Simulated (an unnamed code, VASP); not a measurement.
# AlAs in VASP and in the unnamed code

```xyz
2
Lattice="0.0000 2.6485 2.6485 2.6485 0.0000 2.6485 2.6485 2.6485 0.0000" Properties=species:S:1:pos:R:3 pbc="T T T"
Al    2.6485    2.6485    2.6485
As    0.0000    0.0000    0.0000
```

Measurements of this composition are mostly on another form, of space group No. 216.

Alike in both runs: task single point; functional PBE; k mesh 8 × 8 × 8; occupations gaussian, width 0.1 eV; no spin polarisation.

|  | VASP | unnamed code |
| --- | --- | --- |
| version | VASP 6.6.1 | unnamed code |
| potentials or method | VASP PAW PBE potentials, release 64 (Al, As) | scalar-relativistic, plane waves, PAW |
| plane-wave cutoff (eV) | 520 | 420 |
| valence electrons in the cell | 8 | 18 |

VASP gave:

| Property | Result |
| --- | --- |
| gap on the k mesh at the Fermi level (eV) | none |
| pressure (GPa) | 0.2 |

Question: What did the unnamed code give for the same quantities?

Answer: gap on the k mesh at the Fermi level (eV): none; pressure (GPa): 0.0.

A gap of «none» marks a metal or a gap that the smearing closes. The two sets of potentials don't hold the same shells in valence.

How long it took:

|  | VASP | unnamed code |
| --- | --- | --- |
| wall time | not given | 1.3 s |
| run on | 1 core | 1 thread |
| processor | AMD EPYC 7R43 (Zen 3) | not recorded |
| launch command | `mpirun -np 1 vasp_std > vasp.out` | `dft run input.yaml --threads 1 --pin off --max-ram 1331MiB --backend cpu --events-out ev --progress --plain --runs-dir out` |

Each run was timed once on a host shared with other jobs, which can slow it. A time includes anything else that the run computed. The unnamed code was a development build. These times show the scale of the cost.
